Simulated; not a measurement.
# WN₂: a line through an energy map

One line of a two-coordinate grid on WN2 (P-6m2, No. 187; 3 atoms in the cell): lattice constant a (and b) is varied, at lattice constant c = 3.558 Å.

Program: an electronic-structure code. Level of theory: DFT LDA, scalar-relativistic, plane waves, PAW. These are calculated values, not measurements.

15 further runs of the same task are left out: 15 set aside as unsound or not needed.

## 1. Starting point

Symmetry: P-6m2, No. 187, hexagonal system. Conventional cell: a = 2.878 Å, b = 2.878 Å, c = 3.867 Å, α = 90.00°, β = 90.00°, γ = 120.00°. W (site symmetry -6m2) has 6 N at 2.07 Å as nearest neighbours. Around N (site symmetry 3m) lie 1 N at 1.40 Å.

Structure file:

```
CELL_PARAMETERS angstrom
2.87783 0.00000 0.00000
-1.43891 2.49227 0.00000
0.00000 0.00000 3.86735
ATOMIC_POSITIONS crystal
W 0.66667 0.33333 0.50000
N 0.00000 0.00000 0.81952
N 0.00000 0.00000 0.18048
```

It goes back to an entry of the Materials Project, which need not be the stable form.

It is the result of an earlier relaxation at this level (volume 9.25 Å³/atom; gap on the mesh: 1.26 eV).

## 2. What is varied

The energy is mapped over the lattice constants a and c of the conventional cell.

- lattice constant a (and b): 7 values from 2.676 to 3.079 Å
- lattice constant c: 7 values from 3.558 to 4.177 Å

Nothing else is relaxed (fractional coordinates fixed). Energies count from the relaxed crystal. Points are written as (first, second).

## 3. The run at (2.676 Å, 3.558 Å)

input.yaml

```yaml
crystal:
  lattice:
    - [2.6764, 0.0, 0.0]
    - [-1.3382, 2.3178303907, 0.0]
    - [0.0, 0.0, 3.558]
  atoms:
    - { symbol: W, position: [0.6666666667, 0.3333333333, 0.5] }
    - { symbol: "N", position: [0.0, 0.0, 0.8195164678] }
    - { symbol: "N", position: [0.0, 0.0, 0.1804835322] }
basis:
  ecutwfc: 520.0
kpoints:
  mp_grid: { grid: [12, 12, 8] }
hamiltonian:
  xc: lda
  pseudopotentials: { kind: paw }
scf:
  occupations: { method: gaussian, width: 0.05 }
output:
  forces: true
  stress: true
  eigenvalues: true
```

The run is started by

```bash
> dft run input.yaml --threads 1 --pin off --max-ram 2048MiB --backend cpu --events-out ev --progress --plain --runs-dir out
```

Further runs follow: the other points of the line.

Before running it: what results should come out? Wanted: for each run, lattice constant a; energy; slope; pressure; largest force on an atom.

The runs gave:

```
lattice constant a (and b) (Å)  step  energy (meV/atom)  slope (meV/atom per Å)  pressure (GPa)  band gap on the k-mesh (eV)  largest force on an atom (eV/Å)
                         2.676     3                754                   −4638             154                         1.39                             0.73
                         2.744     4                495                   −3132             113                         1.03                             0.56
                         2.811     5                328                   −1865              79                         0.74                             1.63
                         2.878     6                240                    −808              52                         0.50                             2.49
                         2.945     7                216                      69              30                         0.31                             3.17
                         3.012     –                245                     788              13                         0.07                             3.70
                         3.079     8                318                    1370              −1                         0.12                             4.08
```

Energies count from the relaxed crystal. Rows without a step come from runs not printed here or follow by symmetry. Slopes come from the forces (and the stress, where the cell changes), not from differences of energies.

What this shows: The lowest point of the line is at 2.945 Å, 216 meV/atom from the zero. A fit to energies and slopes at the lowest point and its two neighbours puts the minimum at 2.9393 Å, with a curvature of about 12000 meV/atom per Å². The highest point computed, at 2.676 Å, lies 538 meV/atom above the lowest. This is one cut through a surface in two coordinates; the map's lowest point lies off it. With the other coordinates free, the energies away from the reference would be the same or lower. Spin-orbit coupling is left out, which matters for the bands of W.

The gaps are Kohn-Sham values of a semilocal functional, not quasiparticle or optical gaps. Such gaps usually fall short of the measured ones.

Time and hardware: 8 timed runs behind this (inputs of 3 atoms) took 7.6 s to 8.1 min of wall time each (median 8.7 s), on one thread of Arm Neoverse N1. For example: LDA single point (6 runs), 7.6 to 12 s each; LDA cell relaxation, 24 s. The times give a sense of scale, and aren't a controlled comparison. The hosts were shared, so the times are rough. The program was a development build.
